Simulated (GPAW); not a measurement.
Crystal: Te2Mo.

```
Te Mo
1.0
     3.51820    0.00000    0.00000
    -1.75910    3.04685    0.00000
     0.00000    0.00000   13.97360
Te Mo
4 2
Cartesian
  1.7591 1.0156 5.2960
  0.0000 2.0312 12.2828
  0.0000 2.0312 8.6776
  1.7591 1.0156 1.6908
  1.7591 1.0156 10.4802
  0.0000 2.0312 3.4934
```

| Item | Value |
| --- | --- |
| Program | GPAW 26.7.0 |
| Task | relaxation of cell and atoms |
| Functional | PBEsol |
| Dispersion | D4 |
| Potentials or basis | PAW data sets generated in the run's folder for this functional |
| Cutoff | 600 eV |
| Basis | pw |
| k mesh | 5 × 5 × 2 |
| Occupations | fermi-dirac, width 0.05 eV |
| Spin | no spin polarisation |

At the start: pressure -3.7 GPa; volume 24.96 Å³/atom.

How do energy, volume and symmetry change on relaxing?

Over 13 steps the energy falls by 18.2 meV/atom and the volume is 23.17 Å³/atom (-7.2 %); space group P6_3/mmc (No. 194, to 0.05 Å).

The path:
```tsv
step	energy change (eV)	largest force (eV/Å)	pressure (GPa)	volume (Å³)
1	0.0000	0.1554	-3.69	149.79
2	-0.0141	0.0703	-3.17	149.18
3	-0.0489	0.3232	-0.59	145.98
4	-0.0555	0.3253	-0.39	145.39
5	-0.0907	0.1242	0.40	140.90
6	-0.0927	0.0473	0.06	140.90
7	-0.0940	0.0071	-0.22	140.95
8	-0.0960	0.0593	-0.48	140.89
9	-0.1006	0.1266	-0.77	140.49
10	-0.1055	0.1439	-0.77	139.78
11	-0.1085	0.0835	-0.42	139.22
12	-0.1093	0.0141	-0.08	139.06
13	-0.1094	0.0002	0.00	139.04
```

Final structure:
```xyz
6
Lattice="3.4551 0.0000 0.0000 -1.7275 2.9922 0.0000 0.0000 0.0000 13.4489" Properties=species:S:1:pos:R:3 pbc="T T T"
Te    1.7275    0.9974    5.1685
Te    0.0000    1.9948   11.8930
Te    0.0000    1.9948    8.2805
Te    1.7275    0.9974    1.5560
Mo    1.7275    0.9974   10.0867
Mo    0.0000    1.9948    3.3622
```

Caveat: the k mesh is coarse; the real-space grid changes only in steps as the cell moves.

Time and hardware: the PBEsol+D4 cell relaxation behind this (6 atoms in its input) took 10 min (wall time) on one thread of Intel Xeon Platinum 8375C (Ice Lake). The host was shared with other jobs.
